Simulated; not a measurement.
# HfTe2 (P-3m1): notebook

The runs below take HfTe2 through density of states, with PBEsol, PBEsol+U.

All numbers are computed with an electronic-structure code; they aren't measurements. Logs are shortened: lines on timing, memory, paths and dates and some standing lists are left out, and cuts for length are marked.

**1. The crystal as given**

Symmetry: P-3m1, No. 164, trigonal system. The conventional cell has a = 3.992 Å, b = 3.992 Å, c = 7.032 Å, α = 90.00°, β = 90.00°, γ = 120.00°. Hf (site symmetry -3m) has 6 Te at 2.89 Å as nearest neighbours. Te (site symmetry 3m) has 3 Hf at 2.89 Å as nearest neighbours.

The cell is a database's computed one.

**2. Density of states, PBEsol**

input.yaml reads:

```yaml
crystal:
  lattice:
    - [3.9924001523, 0.0, 0.0]
    - [-1.9962000762, 3.457519954, 0.0]
    - [0.0, 0.0, 7.03236271]
  atoms:
    - { symbol: Hf, position: [0.0, 0.0, 0.0] }
    - { symbol: Te, position: [0.6666666667, 0.3333333333, 0.75269935] }
    - { symbol: Te, position: [0.3333333333, 0.6666666667, 0.24730065] }
kpoints:
  mp_grid: { grid: [8, 8, 4] }
scf:
  occupations: { method: fermi_dirac, width: 0.05 }
hamiltonian:
  xc: pbesol
  pseudopotentials: { kind: all_electron, lapw: { basis_error: 0.002 } }
output:
  forces: true
  stress: true
  eigenvalues: true
  dos: { projected: false, de: 0.1, e_range: [-20, 10] }
```

Potentials or basis: all-electron LAPW, scalar-relativistic.

Command:

```console
$ dft run input.yaml --threads 2 --pin off --max-ram 8192MiB --backend cpu --events-out ev --progress --plain --runs-dir out
```

Log:

```text
Warning: RAYON_NUM_THREADS=2 ignored (pool sized by the plan → 2); use --threads N
LAPW: plane waves up to 7.706 Å⁻¹, error target 2.0e-3 eV per atom; small_component_spin mean_spin; Te in spheres of 1.407 Å, 24 of its electrons in bands, Dirac shells []; Hf in spheres of 1.480 Å, 36 of its electrons in bands, Dirac shells [] (how accurate: hamiltonian.pseudopotentials.lapw.basis_error, Limitations)
Engine: dft, x86_64-unknown-linux-gnu
Pseudopotentials: kind: all_electron
Pseudopotential: Hf, LAPW, valence charge 36, lapw/all_electron/scalar/gaussian/Hf, Koelling and Harmon's equation, gaussian nucleus
Pseudopotential: Te, LAPW, valence charge 24, lapw/all_electron/scalar/gaussian/Te, Koelling and Harmon's equation, gaussian nucleus
Functional definition: PBEsol
  exchange = pbesol_x
  correlation = pbesol_c
Crystal: 3 atoms, lattice volume = 97.073 Å³
Basis set: ecut = 226.24210865271664 eV, 725 PW (Γ), exchange–correlation at level 2
Bands: 51, of which v1, the nominal top of the filled ones, is band 42 counted from 1 (41 counted from 0)
Symmetry: 12 space group operations
Space group: P-3m1 (ITA 164), of the structure as read, at distance tolerance 4.6e-5 Å
k-points: 35 of 256
Non-local potential: Hf, projectors of the file, none
Non-local potential: Te, projectors of the file, none
Initial density: superposition of atomic densities (chi_scale 0.1, normalization cell, long waves kept (reshape's long-wave potential 0.21 eV rms))
Initial wavefunctions: plane waves of lowest kinetic energy (no species holds an atomic orbital)
Functional: x = pbesol(κ = 0.804, μ = 0.12345679012345678), c = pbesol(β = 0.046)
iter 1 solved again at ethr=9.22e-4 eV; its pass at ethr=1.00e-1 eV (dr2=7.75e-1 eV) is discarded
SCF iter   1: F=—  HF=-779741.481723 eV  |F-HF|=—  |Δ(HF+E_count)|=         —  Δρ=2.33e-2  dr2=7.76e-1  ethr=9.22e-4  ⟨swp⟩=2.2  Hψ=11215  notcnv=0
preconditioner: auto → LDOS  [metal: Δε(μ)=0.038 eV  Ē_g=12.335 eV  σ=0.050 eV  W_gap=0.19  n_scr=34 (ndim 8)  ℏωp=20.6 eV  f_vac=0.162  D(μ)=0.60/eV (n_scr^D=2)  β→1.0]
SCF iter   2: F=—  HF=-779741.471744 eV  |F-HF|=—  |Δ(HF+E_count)|=   9.98e-3  Δρ=1.31e-2  dr2=3.04e-1  ethr=9.22e-4  ⟨swp⟩=3.0  Hψ=5766  notcnv=0
iter 3 solved again at ethr=2.71e-5 eV; its pass at ethr=3.62e-4 eV (dr2=2.27e-2 eV) is discarded
SCF iter   3: F=—  HF=-779741.243054 eV  |F-HF|=—  |Δ(HF+E_count)|=   2.29e-1  Δρ=3.45e-3  dr2=2.28e-2  ethr=2.71e-5  ⟨swp⟩=2.0  Hψ=9278  notcnv=0
SCF iter   4: F=—  HF=-779741.193885 eV  |F-HF|=—  |Δ(HF+E_count)|=   4.92e-2  Δρ=1.66e-3  dr2=4.29e-3  ethr=2.71e-5  ⟨swp⟩=2.0  Hψ=5296  notcnv=0
SCF iter   5: F=—  HF=-779741.192052 eV  |F-HF|=—  |Δ(HF+E_count)|=         —  Δρ=3.68e-4  dr2=1.70e-4  ethr=5.10e-6  ⟨swp⟩=2.0  Hψ=5296  notcnv=0
the basis was enlarged: its passes take 149.2 KiB over the memory plan, 2 of 2 planned eigensolver slots
SCF iter   6: F=—  HF=-779741.192062 eV  |F-HF|=—  |Δ(HF+E_count)|=   1.01e-5  Δρ=7.50e-5  dr2=1.21e-5  ethr=2.03e-7  ⟨swp⟩=2.0  Hψ=5296  notcnv=0
SCF iter   7: F=—  HF=-779741.192061 eV  |F-HF|=—  |Δ(HF+E_count)|=   5.55e-7  Δρ=3.00e-5  dr2=1.59e-6  ethr=1.44e-8  ⟨swp⟩=2.3  Hψ=5310  notcnv=0
SCF iter   8: F=-779741.192062 eV  HF=-779741.192062 eV  |F-HF|=2.40e-8  |Δ(HF+E_count)|=   2.37e-7  Δρ=8.88e-6  dr2=4.84e-8  ethr=1.90e-9  ⟨swp⟩=2.0  Hψ=5296  notcnv=0
SCF 1 converged in 8 iterations: F = -779741.192062 eV  dr2 = 4.84e-8
SCF converged after 8 iterations
Free energy (F): -779741.192062 eV
Harris-Foulkes:  -779741.192062 eV  (|F-HF|=2.40e-8)
Internal energy: -779741.185934 eV  (E = F + TS)
E sigma→0 (E₀):  -779741.188998 eV
Entropy (-TS):   -0.006127 eV (-2.042 meV/atom)
Fermi energy:    11.500261 eV
--- Per-component energies (eV) ---
  E_band       = -4291.856074
  E_kinetic    = 846614.510873
  E_xc         = -17713.907233
  E_electrostatic = -1608641.789574  (all electrons and nuclei)
  E_smearing   = -0.006127  (= −TS)
  E_closure    = 0.000000  (closes the sum)
  E_atoms      = -779723.903876  (free atoms, spherical and without spin; not in F)
  Σ components = -779741.192062   (vs F -779741.192062, Δ=0.00e0)
  Basis errors (estimates in eV, not in F): energy 8.2e-4 per atom: plane waves 7.4e-4 (4.3e-4 summed), levels above the bands 4.2e-67, relativity 3.3e-8, radial functions 7.9e-5, core shells 9.4e-7; eigenvalues (radial functions only) 1.9e-6; not estimated: angular momenta, meshes, grids; target (lapw.basis_error) 2.0e-3; muffin-tin radii Te 1.407 Å, Hf 1.480 Å
--- Forces (eV/Å), atoms counted from 1 ---
  atom   1  Hf     0.00000000    -0.00000000     0.00000000
  atom   2  Te     0.00000000     0.00000000     0.00810472
  atom   3  Te     0.00000000    -0.00000000    -0.00810472
  max |Σ_I F_I| component: 2.31e-18 eV/Å
--- Stress (GPa, compression-positive) ---
       -2.450595      -0.000000       0.000000
       -0.000000      -2.450595       0.000000
        0.000000       0.000000      -1.058074
  P = ⅓ Tr σ = -1.9864 GPa (-19.864 kbar)
--- Band table (eV; the first three rows and the last of 35) ---
  k-point 0: bands = ["-190.6961", "-190.6961", "-190.6895", "-190.6650", "-190.6650", "-147.2250", "-147.2250", "-97.3353", "-97.3353", "-97.3353", "-97.3353", "-97.3191", "-97.3191", "-51.3893", "-24.7983", "-24.7983", "-24.7947", "-24.7947", "-24.7779", "-24.7779", "-24.7767", "-24.7767", "-24.7686", "-24.7676", "-19.9998", "-19.9897", "-19.9897", "-1.3982", "-1.3788", "-1.3751", "-1.3639", "-1.3639", "-1.3582", "-1.3582", "-0.5684", "0.7286", "6.5569", "9.3303", "9.3303", "11.3077", "11.8380", "11.8380", "12.3480", "12.3801", "12.3801", "15.5116", "15.5116", "15.5325", "15.8365", "18.7913", "18.7913"]
  k-point 1: bands = ["-190.6961", "-190.6961", "-190.6895", "-190.6650", "-190.6650", "-147.2250", "-147.2250", "-97.3353", "-97.3353", "-97.3353", "-97.3353", "-97.3191", "-97.3191", "-51.3893", "-24.7985", "-24.7985", "-24.7945", "-24.7945", "-24.7778", "-24.7778", "-24.7768", "-24.7768", "-24.7685", "-24.7678", "-19.9998", "-19.9897", "-19.9897", "-1.3984", "-1.3792", "-1.3751", "-1.3639", "-1.3639", "-1.3582", "-1.3582", "-0.4873", "0.5838", "6.9600", "9.3473", "9.3473", "10.2701", "11.7714", "11.7714", "12.3734", "12.3734", "12.6982", "15.6674", "15.6674", "15.9127", "16.4176", "18.8073", "18.8073"]
  k-point 2: bands = ["-190.6961", "-190.6961", "-190.6895", "-190.6650", "-190.6650", "-147.2250", "-147.2250", "-97.3353", "-97.3353", "-97.3353", "-97.3353", "-97.3191", "-97.3191", "-51.3893", "-24.7987", "-24.7987", "-24.7943", "-24.7943", "-24.7777", "-24.7777", "-24.7768", "-24.7768", "-24.7682", "-24.7681", "-19.9998", "-19.9897", "-19.9897", "-1.3986", "-1.3795", "-1.3751", "-1.3639", "-1.3639", "-1.3582", "-1.3582", "-0.3820", "0.4180", "7.5675", "9.3069", "9.3648", "9.3648", "11.7069", "11.7069", "12.3663", "12.3663", "12.8201", "15.8345", "15.8345", "16.0520", "17.4786", "18.7804", "18.7804"]
  k-point 34: bands = ["-190.6961", "-190.6961", "-190.6895", "-190.6650", "-190.6650", "-147.2250", "-147.2250", "-97.3353", "-97.3353", "-97.3353", "-97.3353", "-97.3191", "-97.3191", "-51.3878", "-24.7981", "-24.7947", "-24.7936", "-24.7926", "-24.7784", "-24.7783", "-24.7772", "-24.7766", "-24.7655", "-24.7653", "-20.0451", "-20.0259", "-19.9771", "-1.3891", "-1.3848", "-1.3683", "-1.3665", "-1.3653", "-1.3615", "-1.3582", "0.9457", "1.0503", "7.0545", "7.7169", "8.1466", "8.8425", "9.4306", "9.6674", "12.6697", "13.4311", "13.5551", "15.2303", "16.1297", "16.8819", "17.0536", "18.0550", "18.4334"]
```

dos.tsv:

```text
# E-E_F[eV]	g_bin_mean(E)[states/eV]	N(E)
# format = dft-dos/2
# fermi_ev = 11.500261
# fermi_mp_grid = 8 8 4
# fermi_mp_shift = 0 0 0
# tetrahedron_fermi_ev = 11.575022
# g_bin_mean(E): the states in a bin one row spacing wide, centred on E, divided by that spacing. States that the method places at a single energy (under output.dos.method: tetrahedron, those of a tetrahedron whose four corners have one energy) are counted whole in the row whose bin holds that energy (on the edge of two bins, in the lower row). The sum of g_bin_mean over a run of rows, times the row spacing, is the number of states from half a spacing under the first of them to half a spacing over the last (a plain sum, not the trapezoid rule).
-20.000000	0.000000e0	5.400000e1
-19.900000	0.000000e0	5.400000e1
-19.800000	0.000000e0	5.400000e1
-19.700000	0.000000e0	5.400000e1
-19.600000	0.000000e0	5.400000e1
-19.500000	0.000000e0	5.400000e1
[... 293 lines left out ...]
9.900000	0.000000e0	1.020000e2
10.000000	0.000000e0	1.020000e2
```

Run time: 27 s. Hardware: 2 threads of Intel Xeon at 2.50GHz (Skylake/Cascade Lake), shared host; peak memory 0.48 GiB.

Results:

```yaml
Free_energy: -779741.1921 eV
Pressure: -2.0 GPa
Largest_force: 0.008 eV/Å
Band_gap_on_the_k_mesh: none (metal or under the smearing width)
```

Forces on the atoms (eV/Å):
```
Hf   0.000  0.000  0.000
Te   0.000  0.000  0.008
Te   0.000  0.000 -0.008
```

States per cell in windows of 1 eV (zero at the Fermi level; states under -8 eV left out):
```tsv
from (eV)	total
-8.0	0.00
-7.0	0.00
-6.0	0.00
-5.0	1.68
-4.0	2.30
-3.0	4.07
-2.0	3.05
-1.0	0.86
0.0	1.57
1.0	1.71
2.0	2.76
3.0	2.50
4.0	2.20
5.0	2.46
6.0	2.36
7.0	2.24
```

Caveat: this functional lacks dispersion, which binds the layers, so the pressure and a relaxed spacing across them are unreliable. The run has no spin-orbit coupling, so splittings on Hf, Te are missing.

**3. Density of states, PBEsol+U**

Edit input.yaml of step 2 so:

```diff
@@ -16,2 +16,6 @@
   pseudopotentials: { kind: all_electron, lapw: { basis_error: 0.002 } }
+  hubbard:
+    sites: [{ species: Hf, l: d, u_eff: 2 }]
+    double_counting: fll
+    projectors: ortho-atomic
 output:
@@ -21 +25,2 @@
   dos: { projected: false, de: 0.1, e_range: [-20, 10] }
+  hubbard: {}
```

Potentials or basis: all-electron LAPW, scalar-relativistic.

Command:

```console
$ dft run input.yaml --threads 2 --pin off --max-ram 8192MiB --backend cpu --events-out ev --progress --plain --runs-dir out
```

It took 38 s on 2 threads of Intel Xeon at 2.50GHz (Skylake/Cascade Lake), shared host; peak memory 0.56 GiB.

The run converged. Its results:

```
Free energy            : -779739.2518 eV
Pressure               : -0.3 GPa
Largest force          : 0.114 eV/Å
Band gap on the k mesh : none (metal or under the smearing width)
```

Forces in eV/Å, atoms in the order of the input:
```
Hf   0.000  0.000  0.000
Te   0.000  0.000 -0.114
Te   0.000  0.000  0.114
```

Stress tensor (GPa, compression positive):
```
-0.38  0.00  0.00
 0.00 -0.38  0.00
 0.00  0.00 -0.16
```

Levels at points of the mesh, in eV from the Fermi level:
```csv
k point,band 38,band 39,band 40,band 41,band 42,band 43,band 44,band 45,band 46,band 47
"(0.00, 0.00, 0.00)",-2.40,-2.40,-0.44,0.09,0.09,0.89,0.91,0.91,3.75,3.76
"(0.00, 0.00, -0.50)",-2.43,-2.37,-2.37,-0.04,-0.04,0.90,0.90,1.33,4.07,4.07
"(0.00, -0.50, 0.00)",-3.73,-2.76,-2.58,-2.42,-1.52,0.13,2.21,2.34,3.17,4.34
"(0.00, -0.50, -0.50)",-4.18,-2.76,-2.55,-1.58,-1.30,-0.03,2.24,2.33,3.51,3.59
```

States per cell in windows of 1 eV (zero at the Fermi level; states under -8 eV left out):
```
from (eV)  total
     -8.0   0.00
     -7.0   0.00
     -6.0   0.12
     -5.0   1.92
     -4.0   2.44
     -3.0   4.36
     -2.0   2.60
     -1.0   0.55
      0.0   1.48
      1.0   1.83
      2.0   2.72
      3.0   3.45
      4.0   2.17
      5.0   2.10
      6.0   2.30
      7.0   1.93
```

Caveat: this functional lacks dispersion, which binds the layers, so the pressure and a relaxed spacing across them are unreliable; U without spin polarisation on a metal has little footing; the U is typed as a test and isn't derived for this compound.

[end of part 1 of 2]
